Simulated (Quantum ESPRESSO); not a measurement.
**CsAuBr3 under changes of volume**

One of the cells (34.040 Å³/atom); the others are scaled copies at fixed shape and fractional positions:

```
Au Cs Br
1.0
    -3.87960    3.87960    5.65395
     3.87960   -3.87960    5.65395
     3.87960    3.87960   -5.65395
Au Cs Br
2 2 6
Direct
  0.50000 0.50000 0.00000
  0.00000 0.00000 0.00000
  0.25000 0.75000 0.50000
  0.75000 0.25000 0.50000
  0.28780 0.28780 0.00000
  0.71220 0.71220 0.00000
  0.77800 0.22200 0.00000
  0.77800 0.77800 0.55600
  0.22200 0.77800 0.00000
  0.22200 0.22200 0.44400
```

| Item | Value |
| --- | --- |
| Program | Quantum ESPRESSO 7.5 |
| Functional | PBEsol |
| Potentials or basis | GBRV 1.5 PBEsol |
| Cutoff | 612 eV |
| Density cutoff | 4898 eV |
| k mesh | 4 × 4 × 4 |
| Occupations | fermi-dirac, width 0.05 eV |
| Spin | no spin polarisation |

| volume (Å³/atom) | energy over the lowest point (meV/atom) | pressure (GPa) | gap on the mesh (eV) |
| --- | --- | --- | --- |
| 31.997 | 23.36 | 3.1 | 0.96 |
| 32.678 | 12.19 | 2.1 | 0.94 |
| 33.359 | 4.86 | 1.3 | 0.91 |
| 34.040 | 0.92 | 0.5 | 0.89 |
| 34.721 | 0.00 | -0.1 | 0.87 |
| 35.401 | 1.74 | -0.7 | 0.85 |
| 36.082 | ? | ? | ? |

**Question.** What does the run at 36.082 Å³/atom give?

**Answer.** Energy over the lowest point 5.82 meV/atom; pressure -1.2 GPa; gap on the mesh 0.83 eV.

Worked out: A Birch-Murnaghan fit of order 3 (a polynomial in V^(-2/3)) to the other rows has its minimum at 34.60 Å³/atom with B0 = V·E''(V) = 33 GPa and B' = 5.1 at fixed shape and positions, which overstates the stiffness. It gives 5.85 meV/atom at 36.082 Å³/atom, against the run's 5.82, and -dE/dV = -1.2 GPa, against -1.2. A straight line through the other rows of the gap, of slope -1.1 eV per unit of ln V (its deformation potential), extrapolates to 0.83 eV, against the run's 0.83.

Energies are extrapolated to zero smearing.

Caveats: spin-orbit coupling is left out, which moves the levels of the heavy elements.

A mesh can miss the band edges.

Time and hardware: 7 timed runs behind this (PBEsol single point; inputs of 10 atoms) took 3.7 to 4.2 min of wall time each (median 4 min), on 2 MPI ranks of Intel Xeon Platinum 8488C (Sapphire Rapids). Launch command: `OMP_NUM_THREADS=1 mpirun -n 2 pw.x -nk 2 -in pw.in > pw.out`. The hosts were shared, so the times are rough.
